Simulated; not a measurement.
## SiGe: consecutive steps of a trajectory

These are results of DFT PBE, scalar-relativistic, plane waves, PAW, not measurements. Cutoff 420 eV, shifted (0.5, 0.5, 0.5 steps) 2×2×2 k-points, Fermi–Dirac smearing of 0.22 eV. The mesh is coarse. No spin polarisation.

16 atoms, starting at 1.10 times the perfect crystal's volume (space group F-43m, the cell as given, not relaxed at this level); constant energy, velocities drawn at 2600 K, fixed cell; 36 steps of 1.5 fs. The run is short and not equilibrated.

Positions in Å, velocities in 0.01 Å/fs, forces in eV/Å; dE is the potential energy from the first frame shown.

```xyz
16
Lattice="-5.7218 -5.7218 0.0000 -5.7218 0.0000 -5.7218 0.0000 -5.7218 -5.7218" Properties=species:S:1:pos:R:3:v100:R:3:forces:R:3 pbc="T T T" time_fs=18.00 dE_eV=0.0000 T_K=1008
Si   -5.5908   -5.7523   -5.5744    0.5099    0.0225    0.4187   -1.0369    0.9014   -1.8137
Si   -2.9001   -3.0269   -5.7449   -0.2276   -0.5552   -0.0206   -0.0377    1.5727    0.4474
Si   -2.7639   -5.6051   -2.8283    0.4480    0.3145    0.2700   -0.4331   -1.4263    0.3671
Si   -0.1899   -3.0805   -2.9558   -0.3854   -0.3902    0.0056    2.9841    3.6384    2.4838
Si   -5.7864   -2.5994   -2.8490   -0.1299    0.8960   -0.1699    0.9703   -2.4161   -1.0691
Si   -2.7996    0.0432   -2.7299    0.2161    0.0061    0.4039   -0.4810   -1.0127   -1.3884
Si   -2.7785   -2.9937   -0.1453    0.3706   -0.5518   -0.1413   -0.2730    0.7046    2.9361
Si   -0.2526    0.0196   -0.1427   -0.7517    0.3328   -0.5793    2.7349    1.0017    0.9159
Ge   -1.4994   -1.4721   -1.3040   -0.3934   -0.3001    0.5040   -0.0901   -0.6779   -2.2156
Ge   -4.1791   -4.1306   -1.4804    0.4252    0.8007   -0.3797   -2.2559   -1.0947   -1.2665
Ge   -4.4417   -1.3862   -4.3777   -0.7440    0.2956   -0.4932    1.0848    0.5308   -0.1847
Ge   -7.1410   -4.3861   -4.2797    0.0980   -0.4473    0.1010    0.3759    0.8936    0.4025
Ge   -1.3719   -4.2751   -4.2597    0.1077   -0.0842   -0.0317   -2.5461   -2.0797   -2.5038
Ge   -4.3222   -7.1125   -4.2944   -0.0437    0.0720    0.0724    1.5047   -1.6737    1.1277
Ge   -4.2616   -4.2802   -7.2537    0.0758    0.0102   -0.5038   -0.9916   -0.5183    0.6976
Ge   -7.0467   -7.2467   -7.0494    0.4550   -0.3757    0.6586   -1.5094    1.6562    1.0637
16
Lattice="-5.7218 -5.7218 0.0000 -5.7218 0.0000 -5.7218 0.0000 -5.7218 -5.7218" Properties=species:S:1:pos:R:3:v100:R:3:forces:R:3 pbc="T T T" time_fs=19.50 dE_eV=0.2016 T_K=904
Si   -5.5836   -5.7516   -5.5689    0.4553    0.0698    0.3234   -1.0797    0.9343   -1.8859
Si   -2.9036   -3.0347   -5.7450   -0.2296   -0.4729    0.0027   -0.0415    1.6231    0.4577
Si   -2.7574   -5.6009   -2.8241    0.4250    0.2398    0.2891   -0.4577   -1.4713    0.3731
Si   -0.1946   -3.0849   -2.9547   -0.2308   -0.2011    0.1344    3.0159    3.7021    2.5147
Si   -5.7880   -2.5869   -2.8519   -0.0800    0.7697   -0.2253    0.9677   -2.4854   -1.0821
Si   -2.7965    0.0429   -2.7244    0.1911   -0.0471    0.3311   -0.4904   -1.0512   -1.4350
Si   -2.7731   -3.0017   -0.1463    0.3564   -0.5157    0.0127   -0.2812    0.6948    3.0436
Si   -0.2628    0.0250   -0.1510   -0.6092    0.3850   -0.5321    2.7928    1.0239    0.9136
Ge   -1.5053   -1.4767   -1.2968   -0.3949   -0.3134    0.4593   -0.0555   -0.6531   -2.2761
Ge   -4.1731   -4.1187   -1.4863    0.3795    0.7784   -0.4056   -2.3327   -1.1439   -1.3300
Ge   -4.4527   -1.3817   -4.3851   -0.7216    0.3063   -0.4971    1.1570    0.5450   -0.2017
Ge   -7.1395   -4.3927   -4.2781    0.1056   -0.4292    0.1092    0.3872    0.9295    0.4206
Ge   -1.3706   -4.2766   -4.2605    0.0566   -0.1259   -0.0820   -2.5875   -2.0998   -2.5405
Ge   -4.3226   -7.1117   -4.2931   -0.0130    0.0382    0.0956    1.5714   -1.7229    1.1958
Ge   -4.2606   -4.2801   -7.2612    0.0558   -0.0001   -0.4894   -1.0114   -0.5192    0.7424
Ge   -7.0401   -7.2521   -7.0393    0.4245   -0.3423    0.6801   -1.5545    1.6942    1.0899
16
Lattice="-5.7218 -5.7218 0.0000 -5.7218 0.0000 -5.7218 0.0000 -5.7218 -5.7218" Properties=species:S:1:pos:R:3:v100:R:3:forces:R:3 pbc="T T T" time_fs=21.00 dE_eV=0.3383 T_K=833
Si   -5.5772   -5.7502   -5.5647    0.3991    0.1183    0.2250   -1.1031    0.9480   -1.9345
Si   -2.9070   -3.0411   -5.7448   -0.2319   -0.3883    0.0265   -0.0470    1.6598    0.4636
Si   -2.7512   -5.5979   -2.8196    0.4009    0.1631    0.3084   -0.4783   -1.5052    0.3745
Si   -0.1969   -3.0865   -2.9518   -0.0764   -0.0104    0.2629    2.9778    3.6985    2.4714
Si   -5.7888   -2.5763   -2.8557   -0.0307    0.6406   -0.2807    0.9432   -2.5283   -1.0681
Si   -2.7939    0.0418   -2.7199    0.1655   -0.1021    0.2563   -0.5011   -1.0820   -1.4710
Si   -2.7678   -3.0091   -0.1450    0.3413   -0.4804    0.1715   -0.3034    0.6768    3.1185
Si   -0.2709    0.0312   -0.1587   -0.4645    0.4378   -0.4856    2.8228    1.0253    0.8903
Ge   -1.5113   -1.4815   -1.2902   -0.3955   -0.3260    0.4135   -0.0069   -0.6122   -2.3119
Ge   -4.1678   -4.1072   -1.4926    0.3325    0.7553   -0.4325   -2.3817   -1.1800   -1.3730
Ge   -4.4634   -1.3770   -4.3926   -0.6979    0.3173   -0.5012    1.2270    0.5559   -0.2175
Ge   -7.1379   -4.3990   -4.2764    0.1134   -0.4104    0.1178    0.3979    0.9585    0.4379
Ge   -1.3702   -4.2788   -4.2622    0.0052   -0.1673   -0.1322   -2.5713   -2.0604   -2.5047
Ge   -4.3226   -7.1114   -4.2915    0.0188    0.0036    0.1199    1.6197   -1.7503    1.2488
Ge   -4.2599   -4.2802   -7.2684    0.0356   -0.0105   -0.4742   -1.0171   -0.5167    0.7875
Ge   -7.0340   -7.2570   -7.0290    0.3933   -0.3084    0.7018   -1.5785    1.7121    1.0884
16
Lattice="-5.7218 -5.7218 0.0000 -5.7218 0.0000 -5.7218 0.0000 -5.7218 -5.7218" Properties=species:S:1:pos:R:3:v100:R:3:forces:R:3 pbc="T T T" time_fs=22.50 dE_eV=0.4078 T_K=797
Si   -5.5716   -5.7481   -5.5621    0.3422    0.1670    0.1247   -1.1059    0.9411   -1.9585
Si   -2.9105   -3.0463   -5.7442   -0.2345   -0.3021    0.0504   -0.0544    1.6832    0.4651
Si   -2.7454   -5.5960   -2.8149    0.3759    0.0849    0.3276   -0.4948   -1.5282    0.3708
Si   -0.1969   -3.0852   -2.9469    0.0744    0.1784    0.3872    2.8724    3.6302    2.3549
Si   -5.7889   -2.5677   -2.8603    0.0167    0.5098   -0.3347    0.8975   -2.5458   -1.0266
Si   -2.7916    0.0398   -2.7167    0.1394   -0.1584    0.1798   -0.5141   -1.1048   -1.4969
Si   -2.7628   -3.0161   -0.1412    0.3247   -0.4462    0.3333   -0.3419    0.6524    3.1591
Si   -0.2767    0.0382   -0.1656   -0.3190    0.4901   -0.4409    2.8263    1.0053    0.8465
Ge   -1.5172   -1.4865   -1.2844   -0.3950   -0.3376    0.3674    0.0549   -0.5561   -2.3234
Ge   -4.1631   -4.0961   -1.4993    0.2849    0.7315   -0.4601   -2.4017   -1.2029   -1.3934
Ge   -4.4737   -1.3722   -4.4001   -0.6728    0.3284   -0.5057    1.2947    0.5638   -0.2317
Ge   -7.1361   -4.4050   -4.2746    0.1215   -0.3910    0.1267    0.4086    0.9807    0.4547
Ge   -1.3705   -4.2816   -4.2645   -0.0454   -0.2074   -0.1811   -2.5005   -1.9633   -2.3970
Ge   -4.3220   -7.1116   -4.2895    0.0513   -0.0314    0.1452    1.6490   -1.7548    1.2852
Ge   -4.2595   -4.2804   -7.2754    0.0154   -0.0207   -0.4580   -1.0083   -0.5115    0.8332
Ge   -7.0283   -7.2614   -7.0183    0.3618   -0.2743    0.7231   -1.5817    1.7110    1.0581
16
Lattice="-5.7218 -5.7218 0.0000 -5.7218 0.0000 -5.7218 0.0000 -5.7218 -5.7218" Properties=species:S:1:pos:R:3:v100:R:3:forces:R:3 pbc="T T T" time_fs=24.00 dE_eV=0.4123 T_K=795
Si   -5.5669   -5.7452   -5.5610    0.2857    0.2147    0.0238   -1.0879    0.9129   -1.9575
Si   -2.9141   -3.0502   -5.7433   -0.2375   -0.2151    0.0743   -0.0636    1.6932    0.4624
Si   -2.7399   -5.5953   -2.8098    0.3500    0.0059    0.3464   -0.5072   -1.5408    0.3619
Si   -0.1946   -3.0812   -2.9401    0.2181    0.3622    0.5039    2.7069    3.5038    2.1718
Si   -5.7883   -2.5610   -2.8658    0.0613    0.3788   -0.3859    0.8325   -2.5395   -0.9590
Si   -2.7897    0.0370   -2.7146    0.1125   -0.2157    0.1022   -0.5302   -1.1198   -1.5130
Si   -2.7581   -3.0225   -0.1350    0.3056   -0.4133    0.4962   -0.3976    0.6239    3.1641
Si   -0.2804    0.0459   -0.1719   -0.1739    0.5409   -0.3989    2.8048    0.9643    0.7837
Ge   -1.5231   -1.4917   -1.2792   -0.3932   -0.3480    0.3212    0.1287   -0.4865   -2.3117
Ge   -4.1592   -4.0853   -1.5064    0.2371    0.7074   -0.4878   -2.3920   -1.2133   -1.3898
Ge   -4.4836   -1.3672   -4.4078   -0.6463    0.3397   -0.5105    1.3597    0.5684   -0.2437
Ge   -7.1342   -4.4107   -4.2726    0.1297   -0.3713    0.1359    0.4198    0.9958    0.4713
Ge   -1.3715   -4.2851   -4.2676   -0.0940   -0.2450   -0.2271   -2.3822   -1.8145   -2.2238
Ge   -4.3210   -7.1123   -4.2872    0.0843   -0.0662    0.1710    1.6592   -1.7362    1.3044
Ge   -4.2594   -4.2808   -7.2822   -0.0044   -0.0308   -0.4410   -0.9851   -0.5044    0.8794
Ge   -7.0231   -7.2652   -7.0073    0.3304   -0.2404    0.7436   -1.5658    1.6926    0.9994
16
Lattice="-5.7218 -5.7218 0.0000 -5.7218 0.0000 -5.7218 0.0000 -5.7218 -5.7218" Properties=species:S:1:pos:R:3:v100:R:3:forces:R:3 pbc="T T T" time_fs=25.50 dE_eV=0.3576 T_K=823
Si   -5.5630   -5.7416   -5.5614    0.2306    0.2605   -0.0764   -1.0496    0.8639   -1.9317
Si   -2.9176   -3.0528   -5.7420   -0.2411   -0.1280    0.0980   -0.0748    1.6903    0.4555
Si   -2.7349   -5.5958   -2.8045    0.3237   -0.0736    0.3647   -0.5156   -1.5429    0.3476
Si   -0.1903   -3.0744   -2.9317    0.3521    0.5383    0.6096    2.4915    3.3285    1.9329
Si   -5.7871   -2.5563   -2.8719    0.1021    0.2487   -0.4329    0.7506   -2.5110   -0.8677
Si   -2.7882    0.0334   -2.7136    0.0846   -0.2736    0.0241   -0.5500   -1.1270   -1.5195
Si   -2.7537   -3.0285   -0.1263    0.2833   -0.3819    0.6584   -0.4701    0.5942    3.1323
Si   -0.2820    0.0544   -0.1776   -0.0305    0.5890   -0.3606    2.7600    0.9038    0.7038
Ge   -1.5290   -1.4970   -1.2747   -0.3898   -0.3569    0.2755    0.2123   -0.4055   -2.2779
Ge   -4.1560   -4.0748   -1.5139    0.1898    0.6833   -0.5152   -2.3529   -1.2125   -1.3616
Ge   -4.4930   -1.3620   -4.4155   -0.6186    0.3511   -0.5154    1.4219    0.5695   -0.2525
Ge   -7.1322   -4.4161   -4.2705    0.1382   -0.3514    0.1455    0.4319    1.0036    0.4879
Ge   -1.3733   -4.2890   -4.2713   -0.1399   -0.2793   -0.2692   -2.2262   -1.6235   -1.9955
Ge   -4.3195   -7.1136   -4.2844    0.1173   -0.1003    0.1970    1.6511   -1.6947    1.3066
Ge   -4.2596   -4.2814   -7.2887   -0.0237   -0.0408   -0.4230   -0.9475   -0.4956    0.9261
Ge   -7.0184   -7.2686   -6.9960    0.2995   -0.2070    0.7627   -1.5328    1.6589    0.9139
16
Lattice="-5.7218 -5.7218 0.0000 -5.7218 0.0000 -5.7218 0.0000 -5.7218 -5.7218" Properties=species:S:1:pos:R:3:v100:R:3:forces:R:3 pbc="T T T" time_fs=27.00 dE_eV=0.2525 T_K=877
Si   -5.5600   -5.7374   -5.5633    0.1780    0.3033   -0.1747   -0.9926    0.7954   -1.8820
Si   -2.9213   -3.0540   -5.7403   -0.2453   -0.0413    0.1212   -0.0876    1.6745    0.4447
Si   -2.7302   -5.5975   -2.7989    0.2970   -0.1529    0.3821   -0.5200   -1.5346    0.3277
Si   -0.1841   -3.0650   -2.9219    0.4739    0.7043    0.7020    2.2385    3.1153    1.6518
Si   -5.7853   -2.5536   -2.8788    0.1383    0.1205   -0.4748    0.6552   -2.4622   -0.7566
Si   -2.7871    0.0288   -2.7138    0.0557   -0.3317   -0.0541   -0.5738   -1.1266   -1.5169
Si   -2.7496   -3.0340   -0.1152    0.2568   -0.3520    0.8181   -0.5578    0.5664    3.0633
Si   -0.2813    0.0636   -0.1827    0.1100    0.6336   -0.3267    2.6938    0.8262    0.6092
Ge   -1.5348   -1.5024   -1.2710   -0.3847   -0.3641    0.2306    0.3031   -0.3161   -2.2233
Ge   -4.1535   -4.0648   -1.5219    0.1436    0.6592   -0.5418   -2.2854   -1.2026   -1.3091
Ge   -4.5021   -1.3566   -4.4232   -0.5897    0.3624   -0.5205    1.4808    0.5668   -0.2575
Ge   -7.1301   -4.4212   -4.2683    0.1469   -0.3314    0.1553    0.4455    1.0039    0.5048
Ge   -1.3757   -4.2934   -4.2757   -0.1825   -0.3094   -0.3062   -2.0439   -1.4017   -1.7253
Ge   -4.3175   -7.1153   -4.2813    0.1499   -0.1335    0.2229    1.6261   -1.6313    1.2925
Ge   -4.2601   -4.2821   -7.2949   -0.0420   -0.0506   -0.4041   -0.8963   -0.4856    0.9725
Ge   -7.0141   -7.2714   -6.9844    0.2695   -0.1744    0.7798   -1.4856    1.6123    0.8042
```

What is the next frame?

```xyz
16
Lattice="-5.7218 -5.7218 0.0000 -5.7218 0.0000 -5.7218 0.0000 -5.7218 -5.7218" Properties=species:S:1:pos:R:3:v100:R:3:forces:R:3 pbc="T T T" time_fs=28.50 dE_eV=0.1073 T_K=951
Si   -5.5577   -5.7325   -5.5666    0.1287    0.3420   -0.2698   -0.9190    0.7096   -1.8101
Si   -2.9250   -3.0540   -5.7383   -0.2502    0.0443    0.1437   -0.1017    1.6460    0.4303
Si   -2.7259   -5.6004   -2.7930    0.2702   -0.2315    0.3984   -0.5207   -1.5160    0.3023
Si   -0.1761   -3.0532   -2.9107    0.5821    0.8587    0.7792    1.9605    2.8751    1.3435
Si   -5.7829   -2.5527   -2.8862    0.1693   -0.0046   -0.5105    0.5497   -2.3949   -0.6304
Si   -2.7865    0.0234   -2.7152    0.0254   -0.3895   -0.1320   -0.6013   -1.1188   -1.5054
Si   -2.7460   -3.0390   -0.1017    0.2255   -0.3234    0.9732   -0.6579    0.5438    2.9573
Si   -0.2787    0.0734   -0.1874    0.2466    0.6738   -0.2981    2.6078    0.7345    0.5029
Ge   -1.5405   -1.5079   -1.2678   -0.3777   -0.3695    0.1870    0.3981   -0.2211   -2.1493
Ge   -4.1517   -4.0551   -1.5302    0.0990    0.6354   -0.5672   -2.1916   -1.1862   -1.2330
Ge   -4.5107   -1.3511   -4.4311   -0.5596    0.3736   -0.5256    1.5359    0.5598   -0.2575
Ge   -7.1278   -4.4261   -4.2658    0.1560   -0.3115    0.1656    0.4606    0.9963    0.5219
Ge   -1.3788   -4.2983   -4.2805   -0.2212   -0.3350   -0.3376   -1.8467   -1.1611   -1.4277
Ge   -4.3150   -7.1176   -4.2777    0.1819   -0.1651    0.2483    1.5861   -1.5476    1.2635
Ge   -4.2609   -4.2829   -7.3008   -0.0593   -0.0601   -0.3842   -0.8322   -0.4742    1.0178
Ge   -7.0103   -7.2738   -6.9726    0.2404   -0.1428    0.7945   -1.4274    1.5548    0.6739
```

Wall times with 16 atoms in the input: PBE single point, 5.4 s; PBE dynamics run, 3.2 min. They ran on 4 threads (processor not recorded). Launch command: `dft run input.yaml --threads 4 --pin off --max-ram 5120MiB --backend cpu --events-out ev --progress --plain --runs-dir out`. The times give a sense of scale, and aren't a controlled comparison. The program was a development build.
